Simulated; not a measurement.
Relaxation of Si$_{9}$O$_{19}$

The calculation used an electronic-structure code, DFT PBE, scalar-relativistic, plane waves, PAW. (420 eV cutoff, 2×2×2 k-mesh, shifted by half a step, Gaussian smearing of 0.01 eV, collinear spin)

What was changed: O interstitial, charge -1, atoms relaxed at the host's cell.

In a supercell of 28 atoms the defect feels its periodic images.

Command:

```bash
dft run input.yaml --threads 4 --pin off --max-ram 10240MiB --backend cpu --events-out ev --progress --plain --runs-dir out
```

Input:

```yaml
crystal:
  lattice:
    - [2.5100214627, 4.3474847016, -5.5094746217]
    - [2.5100214628, -4.3474847015, -5.5094746217]
    - [-5.0200429255, 0.0, -5.5094746217]
  atoms:
    - { symbol: Si, position: [0.7053043071, 0.133106175, 0.1748602105] }
    - { symbol: Si, position: [0.3417646488, 0.8347789946, 0.8485599834] }
    - { symbol: Si, position: [0.0069731608, 0.4907484466, 0.489639022], spin: 0.143 }
    - { symbol: Si, position: [0.8886084823, 0.4912025257, 0.9123075258] }
    - { symbol: Si, position: [0.6024906579, 0.1322160506, 0.6147779612] }
    - { symbol: Si, position: [0.2768003715, 0.7904735021, 0.2979918463] }
    - { symbol: Si, position: [0.7223077276, 0.711176832, 0.2285653059] }
    - { symbol: Si, position: [0.3421388465, 0.4152111023, 0.8861964406], spin: 0.143 }
    - { symbol: Si, position: [0.0482929629, 0.0525418473, 0.592943841] }
    - { symbol: O, position: [0.6274735582, 0.1984222499, 0.3788249214] }
    - { symbol: O, position: [0.2898316079, 0.8673388296, 0.0658626011] }
    - { symbol: O, position: [0.8702371927, 0.5586152902, 0.6878074328] }
    - { symbol: O, position: [0.1067006448, 0.25776036, 0.5415062464], spin: 0.143 }
    - { symbol: O, position: [0.8090000934, 0.9001279179, 0.1974273139] }
    - { symbol: O, position: [0.4271383961, 0.6053199426, 0.8471872725] }
    - { symbol: O, position: [0.8136166037, 0.0773011253, 0.6633225251] }
    - { symbol: O, position: [0.4922679935, 0.7345170909, 0.3429666659] }
    - { symbol: O, position: [0.1126329587, 0.4847560329, 0.8973466461], spin: 0.143 }
    - { symbol: O, position: [0.8610596559, 0.5301415398, 0.3507859996] }
    - { symbol: O, position: [0.5290115979, 0.1214910177, 0.0837603795], spin: 0.143 }
    - { symbol: O, position: [0.1416960764, 0.9115657535, 0.7735122668] }
    - { symbol: O, position: [0.7451596983, 0.6590263988, 0.0242594451] }
    - { symbol: O, position: [0.4590111765, 0.3126650877, 0.7071778589] }
    - { symbol: O, position: [0.1328523162, 0.9629241604, 0.4021626495] }
    - { symbol: O, position: [0.8390217711, 0.2776043068, 0.0200682317] }
    - { symbol: O, position: [0.5074383036, 0.9458060933, 0.7018358407] }
    - { symbol: O, position: [0.1799684044, 0.601906329, 0.3880532067], spin: 0.143 }
    - { symbol: O, position: [0.3547204454, 0.2811100921, 0.1082037522], spin: 0.143 }
  host:
    lattice:
      - [5.0200429255, 0.0, 0.0]
      - [-2.5100214628, 4.3474847015, 0.0]
      - [0.0, 0.0, 5.5094746217]
    atoms:
      - { symbol: Si, position: [0.5234748573, 0.5234748573, 0.0] }
      - { symbol: Si, position: [0.0, 0.4765251427, 0.6666666667] }
      - { symbol: Si, position: [0.4765251427, 0.0, 0.3333333333] }
      - { symbol: O, position: [0.2557642082, 0.4144596219, 0.7945742551] }
      - { symbol: O, position: [0.5855403781, 0.8413045863, 0.1279075884] }
      - { symbol: O, position: [0.1586954137, 0.7442357918, 0.4612409217] }
      - { symbol: O, position: [0.4144596219, 0.2557642082, 0.2054257449] }
      - { symbol: O, position: [0.7442357918, 0.1586954137, 0.5387590783] }
      - { symbol: O, position: [0.8413045863, 0.5855403781, 0.8720924116] }
total_charge: -1
basis:
  ecutwfc: 420
  xc_grid: 2
kpoints:
  mp_grid: { grid: [2, 2, 2], shift: [0.5, 0.5, 0.5] }
hamiltonian:
  xc: pbe
scf:
  occupations: { method: gaussian, width: 0.01 }
output:
  forces: true
  stress: false
  eigenvalues: true
  populations: true
  charged_corrections:
    defect_position: [0.23611111, 0.36111111, 0.23611111]
    epsilon: [[4.5605, 0.0, 0.0], [0.0, 4.5605, 0.0], [0.0, 0.0, 4.7897]]
magnetization:
  spin_polarized: true
relax:
  adjacent_minimum: "off"
  f_tol: 0.025
  max_steps: 45
```

F is the free energy.

Steps:

| step | F − F(1) (eV) | largest force component (eV/Å) |
| --- | --- | --- |
| 1 | 0.0000 | 5.990 |
| 2 | -0.9250 | 8.279 |
| 3 | -2.1910 | 3.873 |
| 4 | -2.8461 | 0.822 |
| 5 | -2.9650 | 0.607 |
| 6 | -3.0248 | 0.859 |
| 7 | -3.2092 | 0.880 |
| 8 | -3.4134 | 1.062 |
| 9 | -3.5852 | 0.729 |
| 10 | -3.7296 | 0.254 |
| 11 | -3.7762 | 0.108 |
| 12 | -3.7739 | 0.232 |
| 13 | -3.7802 | 0.050 |
| 14 | -3.7806 | 0.018 |

Relaxed structure:

```
CELL_PARAMETERS angstrom
2.51002 4.34748 -5.50947
2.51002 -4.34748 -5.50947
-5.02004 0.00000 -5.50947
ATOMIC_POSITIONS crystal
Si 0.70495 0.15795 0.16130
Si 0.34675 0.81680 0.84997
Si 0.00706 0.48595 0.49198
Si 0.91706 0.48730 0.90958
Si 0.59880 0.12303 0.61750
Si 0.27628 0.78450 0.29461
Si 0.72557 0.72006 0.22133
Si 0.36352 0.37883 0.92459
Si 0.04769 0.04201 0.59484
O 0.62252 0.19758 0.38093
O 0.28729 0.86584 0.06321
O 0.87111 0.54644 0.69413
O 0.09744 0.25188 0.54455
O 0.79058 0.91968 0.18926
O 0.43357 0.58612 0.87173
O 0.81448 0.06084 0.66270
O 0.49436 0.73697 0.32888
O 0.14019 0.49625 0.85686
O 0.85430 0.54505 0.35687
O 0.54757 0.22474 0.03599
O 0.14755 0.90143 0.77108
O 0.76822 0.65897 0.01810
O 0.45528 0.29146 0.72248
O 0.13351 0.95137 0.40517
O 0.87753 0.27354 0.03933
O 0.51153 0.92920 0.69797
O 0.18709 0.59240 0.38665
O 0.21174 0.31365 0.13631
```

The run converged. The run took 49 s on 4 threads of AMD EPYC 9R45 96-Core Processor (Zen 5), with other jobs on the host, peak memory 1.2 GiB.